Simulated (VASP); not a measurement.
## Sn2Pt under changes of volume

One of the cells (22.654 Å³/atom); the others are scaled copies at fixed shape and fractional positions:

```xyz
3
Lattice="0.0000 3.2390 3.2390 3.2390 0.0000 3.2390 3.2390 3.2390 0.0000" Properties=species:S:1:pos:R:3 pbc="T T T"
Pt    0.0000    0.0000    0.0000
Sn    4.8585    4.8585    4.8585
Sn    1.6195    1.6195    1.6195
```

- Program: VASP 6.6.1
- Functional: r2SCAN
- Potentials or basis: VASP PAW PBE potentials, release 64 (Pt, Sn_d)
- Cutoff: 520 eV
- k mesh: 6 × 6 × 6
- Occupations: fermi-dirac, width 0.05 eV
- Spin: no spin polarisation

```tsv
volume (Å³/atom)	energy over the lowest point (meV/atom)	pressure (GPa)
21.747	11.15	4.4
22.200	2.53	2.0
22.654	0.00	0.0
23.107	2.55	-1.8
23.560	?	?
```

Problem. What does the run at 23.560 Å³/atom give?

Solution. Energy over the lowest point 9.46 meV/atom; pressure -3.3 GPa.

Worked out: A Birch-Murnaghan fit of order 2 (a polynomial in V^(-2/3)) to the other rows has its minimum at 22.65 Å³/atom with B0 = V·E''(V) = 94 GPa. It gives 10.02 meV/atom at 23.560 Å³/atom, against the run's 9.46, and -dE/dV = -3.4 GPa, against -3.3.

Energies are extrapolated to zero smearing.

Caveats: the PAW data sets were made with another functional, which shifts forces and pressure a little.

Timing: 5 timed runs behind this (r2SCAN equation of state; inputs of 3 atoms) needed 80 to 94 s of wall time each (median 85 s), on one MPI rank of Intel Xeon Platinum 8488C (Sapphire Rapids). Launch command: `mpirun -np 1 vasp_std > vasp.out`. The hosts were shared with other jobs, which can slow a run.
